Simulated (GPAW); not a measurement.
# NbRh (P4/mmm) in GPAW: equation of state with r2SCAN

Aim: the equation of state of NbRh with r2SCAN.

All numbers are computed with GPAW 26.7.0; they aren't measurements. Logs are shortened: lines on timing, memory, paths and dates and some standing lists are left out, and cuts for length are marked. The log counts tension as positive stress, the text compression.

### 1 Starting point

The structure is tetragonal, space group P4/mmm (No. 123). The conventional cell has a = 2.842 Å, b = 2.842 Å, c = 3.809 Å, α = 90.00°, β = 90.00°, γ = 90.00°. Rh (site symmetry 4/mmm) is surrounded by 8 Nb at 2.77 Å and 4 Rh at 2.84 Å. Nb (site symmetry 4/mmm) has 8 Rh at 2.77 Å and 4 Nb at 2.84 Å as nearest neighbours.

### 2 Equation of state, r2SCAN

run.py

```python
from ase import Atoms
from ase.eos import EquationOfState
from ase.io import Trajectory
from ase.units import GPa
from gpaw import GPAW, PW

atoms = Atoms(['Rh', 'Nb'],
              cell=[[2.842, 0.0, 0.0],
                    [0.0, 2.842, 0.0],
                    [0.0, 0.0, 3.809]],
              scaled_positions=[[0.5, 0.5, 0.5],
                                [0.0, 0.0, 0.0]],
              pbc=True)

traj = Trajectory('eos.traj', 'w')
volumes, energies = [], []
for x in [0.94, 0.96, 0.98, 1.0, 1.02, 1.04, 1.06]:
    a = atoms.copy()
    a.set_cell(atoms.cell * x**(1 / 3), scale_atoms=True)
    calc = GPAW(mode=PW(600),
                xc='MGGA_X_R2SCAN+MGGA_C_R2SCAN',
                kpts={'size': (8, 8, 6), 'gamma': True},
                occupations={'name': 'fermi-dirac', 'width': 0.05},
                nbands=27,
                convergence={'density': 1e-05, 'energy': 1e-05},
                maxiter=150,
                txt=f'eos-{x:.2f}.txt')
    a.calc = calc
    energies.append(a.get_potential_energy(force_consistent=True))
    volumes.append(a.get_volume())
    p = -a.get_stress()[:3].mean() / GPa
    calc.write(f'eos-{x:.2f}.gpw')
    traj.write(a)
    print(f'{x:.2f} {volumes[-1]:10.4f} A^3 {energies[-1]:14.6f} eV {p:9.3f} GPa', flush=True)

v0, e0, B = EquationOfState(volumes, energies, eos='birchmurnaghan').fit()
print(f'V0 = {v0:.4f} A^3, E0 = {e0:.6f} eV, B0 = {B / GPa:.2f} GPa')
```

Potentials or basis: GPAW PAW data sets (gpaw-data 1.2.1), pw.

Started as:

```bash
$ OMP_NUM_THREADS=1 python run.py
```

Log:

```text
__  _  _
 | _ |_)|_||  |
 |__||  | ||/\| - 26.7.0

Input parameters:
  mode=PW(ecut=600.0),
  convergence={'density': 1e-05, 'energy': 1e-05},
  kpts=MonkhorstPack(size=(8, 8, 6), gamma=True),
  maxiter=150,
  nbands=27,
  occupations=Occupations(name='fermi-dirac', width=0.05),
  xc=XC(name='MGGA_X_R2SCAN+MGGA_C_R2SCAN')

Diagonalizing LCAO Hamiltonian
Converting LCAO to pw mode
   .------.
  /|      |
 * |      |
 | |      |
 | | Rh   |
 | .------.
 |/      /
 Nb-----*

Atoms  # Å, Bohr magnetons
|   | symbol |        x |        y |        z |    initial magnetic moments |
|---|--------|----------|----------|----------|-----------------------------|
| 0 |     Rh | 1.401795 | 1.401795 | 1.878760 | ( 0.0000,  0.0000,  0.0000) |
| 1 |     Nb | 0.000000 | 0.000000 | 0.000000 | ( 0.0000,  0.0000,  0.0000) |

Unit cell  # Å
| periodic |        x |        y |        z |  lengths |    angles |
|----------|----------|----------|----------|----------|-----------|
|      yes | 2.803590 | 0.000000 | 0.000000 | 2.803590 | 90.000000 |
|      yes | 0.000000 | 2.803590 | 0.000000 | 2.803590 | 90.000000 |
|      yes | 0.000000 | 0.000000 | 3.757521 | 3.757521 | 90.000000 |

Number of symmetries: 16
Symmetry operations  # r_c * U_cc + t_c -> r_c
|    | kind |            matrix            |
|----|------|------------------------------|
|  0 |  E   |  1, 0, 0,  0, 1, 0,  0, 0, 1 |
|  1 |  σ   |  1, 0, 0,  0, 1, 0,  0, 0,-1 |
|  2 |  σ   |  1, 0, 0,  0,-1, 0,  0, 0, 1 |
|  3 |  C2  |  1, 0, 0,  0,-1, 0,  0, 0,-1 |
|  4 |  σ   |  0, 1, 0,  1, 0, 0,  0, 0, 1 |
|  5 |  C2  |  0, 1, 0,  1, 0, 0,  0, 0,-1 |
|  6 |  C4  |  0, 1, 0, -1, 0, 0,  0, 0, 1 |
|  7 |  S4  |  0, 1, 0, -1, 0, 0,  0, 0,-1 |
|  8 |  C4  |  0,-1, 0,  1, 0, 0,  0, 0, 1 |
|  9 |  S4  |  0,-1, 0,  1, 0, 0,  0, 0,-1 |
| 10 |  σ   |  0,-1, 0, -1, 0, 0,  0, 0, 1 |
| 11 |  C2  |  0,-1, 0, -1, 0, 0,  0, 0,-1 |
| 12 |  σ   | -1, 0, 0,  0, 1, 0,  0, 0, 1 |
| 13 |  C2  | -1, 0, 0,  0, 1, 0,  0, 0,-1 |
| 14 |  C2  | -1, 0, 0,  0,-1, 0,  0, 0, 1 |
| 15 |  i   | -1, 0, 0,  0,-1, 0,  0, 0,-1 |

BZ-sampling:
  Number of BZ points: 384
  Number of IBZ points: 60

  Monkhorst-Pack size: [8, 8, 6]
  Monkhorst-Pack shift: [0.0625, 0.0625, 0.08333333333333333]

K-points  # in reciprocal-cell coordinates
|     |                                coordinates |     weight |
|-----|--------------------------------------------|------------|
|   0 | (  0.00000000,   0.00000000,   0.00000000) | 0.00260417 |
|   1 | (  0.00000000,   0.00000000,   0.16666667) | 0.00520833 |
|   2 | (  0.00000000,   0.00000000,   0.33333333) | 0.00520833 |
|   3 | (  0.00000000,   0.00000000,   0.50000000) | 0.00260417 |
|   4 | (  0.12500000,   0.00000000,   0.00000000) | 0.01041667 |
|   5 | (  0.12500000,   0.00000000,   0.16666667) | 0.02083333 |
|   6 | (  0.12500000,   0.00000000,   0.33333333) | 0.02083333 |
|   7 | (  0.12500000,   0.00000000,   0.50000000) | 0.01041667 |
|   8 | (  0.12500000,   0.12500000,   0.00000000) | 0.01041667 |
|   9 | (  0.12500000,   0.12500000,   0.16666667) | 0.02083333 |
| ... |                                            |            |
|  59 | (  0.50000000,   0.50000000,   0.50000000) | 0.00260417 |

Plane wave coefficients: 1015
Cutoff: 600.0 eV

Spin-components: 1 (collinear spins)
Bands:           27
Projectors:      12
Spin-degeneracy: 2
Datatype:        complex128

Parallelization:
  kpt:    1
  domain: 1
  band:   1

Density:
  Valence electrons: 28.0
  Components: 1
  Grid points: [16 16 24]
  Charge: 0.0  # |e|

Potential:
  Grid points: [16 16 24]

species:
  Rh:
    name:    Rhodium
    Z:       45.0
    valence: 15
    core:    30
    charge:  0.0  # [|e|]
    compensation charges:
      type: gauss
      rc: 0.38  # [Å]
      lmax: 2
    cutoffs:
      filter: 2.48  # [Å]
      core: 2.35  # [Å]
    projectors
    | kind |    occ | energy [eV] | rcut [Å] |
    |------|--------|-------------|----------|
    |   5s |  1.000 |      -4.297 |    1.270 |
    |   4p |  6.000 |     -50.429 |    1.381 |
    |   5p |  0.000 |      -0.852 |    1.381 |
    |   4d |  8.000 |      -5.942 |    1.244 |
    |    s |        |      22.915 |    1.270 |
    |    d |        |      21.270 |    1.244 |

    Using partial waves for Rh as LCAO basis

  Nb:
    name:    Niobium
    Z:       41.0
    valence: 13
    core:    28
    charge:  0.0  # [|e|]
    compensation charges:
      type: gauss
      rc: 0.40  # [Å]
      lmax: 2
    cutoffs:
      filter: 2.35  # [Å]
      core: 1.51  # [Å]
    projectors
    | kind |    occ | energy [eV] | rcut [Å] |
    |------|--------|-------------|----------|
    |   4s |  2.000 |     -58.361 |    1.323 |
    |   5s |  1.000 |      -3.980 |    1.323 |
    |   4p |  6.000 |     -34.526 |    1.323 |
    |   5p |  0.000 |      -1.111 |    1.323 |
    |   4d |  4.000 |      -3.041 |    1.244 |
    |    d |        |      24.171 |    1.244 |

    Using partial waves for Nb as LCAO basis

Reference energy: -234040.794789  # eV

eigensolver:
  PPCG
  Converge bands: occupied
  niter=2

density mixing:
  MSR1-Mixer
  Pratt-step length: 0.05
  Maximum mixing coefficient: 0.75
  Old densities: 10
  SVD Regularization: 0.005
  Good broyden scale: 1.0
  Trust region scale: 1.0
  Backstep threshold: 4.0
  History deletion threshold: 6.0
  Fourier metric: weight=20.0, sigma=0.015

occupation numbers:
  Fermi-Dirac:
    width: 0.0500  # eV

poisson solver:
  ecut: 4800.0  # eV

xc functional:
  name: MGGA_X_R2SCAN+MGGA_C_R2SCAN with 2 nearest neighbor stencil

convergence criteria:
- Maximum integral of absolute [dens]ity change: 1e-05 electrons / valence electron
- Maximum [total energy] change in last 3 cyles: 1e-05 eV / valence electron
- Maximum integral of absolute [eigenst]ate change: 4e-08 eV^2 / valence electron
maximum number of iterations: 150

SCF iterations
|iter     | |      energy | eigst |  dens |
|---------|-|-------------|-------|-------|
|iter:   1| |  -50.426716 | +0.28 |       |
|iter:   2| |  -43.011911 | -1.52 | -1.06 |
|iter:   3| |  -42.748956 | -1.96 | -1.14 |
|iter:   4| |  -42.531274 | -2.35 | -1.27 |
|iter:   5| |  -42.374461 | -2.19 | -1.44 |
|iter:   6| |  -42.386509 | -3.48 | -2.11 |
|iter:   7| |  -42.395595 | -3.17 | -2.20 |
|iter:   8| |  -42.394879 | -4.77 | -2.74 |
|iter:   9| |  -42.394908 | -5.96 | -3.57 |
|iter:  10| |  -42.394907c| -6.78 | -3.90 |
|iter:  11| |  -42.394908c| -7.68c| -4.56 |
|iter:  12| |  -42.394908c| -7.99c| -5.20c|

Converged in 12 steps
Energy contributions relative to reference atoms: (reference = -234040.794789)

Energy contributions:
  Kinetic:           1.539702
  Coulomb:          -6.891749
  Zero:             -0.229819
  External:          0.000000
  Xc:              -36.806035
  Entropy:          -0.014015
  Spinorbit:         0.000000
  ----------------------------
  Free energy:     -42.401915
  Extrapolated:    -42.394908

dipole moment: (-10.271542, -10.271542, -13.766469)  # |e|*Ang

Fermi level: 12.798
Eigenvalues  # (at kpt = [0.000, 0.000, 0.000])
| band index |      eig [eV] | occ [0-2] |
|------------|---------------|-----------|
|          0 |       -43.875 |     2.000 |
|        ... |               |           |
|          6 |       -18.655 |     2.000 |
|          7 |         5.242 |     2.000 |
|          8 |         6.726 |     2.000 |
|          9 |         7.260 |     2.000 |
|         10 |        10.288 |     2.000 |
|         11 |        10.288 |     2.000 |
|         12 |        11.729 |     2.000 |
|         13 |        12.014 |     2.000 |
|         14 |        14.154 |     0.000 |
|         15 |        17.365 |     0.000 |
|         16 |        17.365 |     0.000 |
|         17 |        17.707 |     0.000 |
|         18 |        17.724 |     0.000 |
|         19 |        26.037 |     0.000 |
|         20 |        26.037 |     0.000 |
|         21 |        27.617 |     0.000 |
|        ... |               |           |
|         26 |        35.777 |     0.000 |

No gap
No difference between direct/indirect transitions

Stress tensor  # eV/Ang^3
|         x |         y |         z |
|-----------|-----------|-----------|
| -0.103148 |  0.000000 |  0.000000 |
|  0.000000 | -0.103148 |  0.000000 |
|  0.000000 |  0.000000 | -0.109140 |

# Writing to eos-0.96.gpw (mode='')
```

Wall time 10 min (1 thread of Arm Neoverse V2, shared host); peak memory 1.2 GiB.

Results:

```
Equilibrium volume                        : 15.73 Å³/atom (rough: see the caveat)
Bulk modulus at fixed shape and positions : 234 GPa (rough)
```

Energy against volume, from the lowest point:
```
volume (Å³/atom)  energy (meV/atom)
          14.460              86.80
          14.767              48.07
          15.075              21.50
          15.383               5.74
          15.690               0.00
          15.998               3.16
          16.306              14.32
```

Caveat: the cell was scaled at fixed shape and fractional positions, which overstates the stiffness of a crystal with free parameters, most of all of layers and chains; the PAW data sets were made with another functional, which shifts forces and pressure a little.
